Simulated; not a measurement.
Crystal: Ge2Mo.

```xyz
3
Lattice="-1.6601 1.6601 4.0932 1.6601 -1.6601 4.0932 1.6601 1.6601 -4.0932" Properties=species:S:1:pos:R:3 pbc="T T T"
Mo    0.0000    0.0000    0.0000
Ge    0.0000    0.0000    2.7697
Ge    0.0000    0.0000    5.4167
```

The cell comes from a database or a generator and needn't be the stable form of this composition.

Base run:

* Program: an electronic-structure code
* Functional: BLYP
* Potentials or basis: built-in PAW
* Cutoff: 420 eV
* Density cutoff: 1680 eV
* k mesh: 11 × 11 × 11
* Occupations: fermi-dirac, width 0.05 eV
* Spin: no spin polarisation

Its results: band gap on the k mesh none (metal or under the smearing width); pressure 13.4 GPa; largest force 0.030 eV/Å.

Question: After a change of settings the same cell gave: band gap on the k mesh none (metal or under the smearing width); pressure -5.9 GPa; largest force 0.010 eV/Å. Which change was it?
A. functional from BLYP to LDA
B. functional from BLYP to PBEsol
C. functional from BLYP to PBEsol; hubbard terms from none to Mo d U = 1 eV; hubbard projectors from none to ortho-atomic (the default)

Answer: A.

LDA binds more tightly than BLYP, so the same cell stands under less pressure.

Caveats: the PAW data sets come from PBE, with cores solved anew for the run's functional, which leaves a small shift of forces and pressure; the potentials were made for another functional, which shifts forces and pressure (some runs).

Not every run made on this cell is shown here.

Run times: 16 timed runs behind this (inputs of 3 atoms) took 3.7 s to 3.7 min of wall time each (median 33 s), on 2 threads of various AMD EPYC, Arm Neoverse and Intel Xeon processors, plus one NVIDIA H100 GPU for 7 of the runs. For example: LDA band structure, 3.7 s on 2 threads; BLYP band structure, 11 s on 2 threads. The times give a sense of scale, and aren't a controlled comparison. The hosts were shared, so the times are rough. The program was a development build.
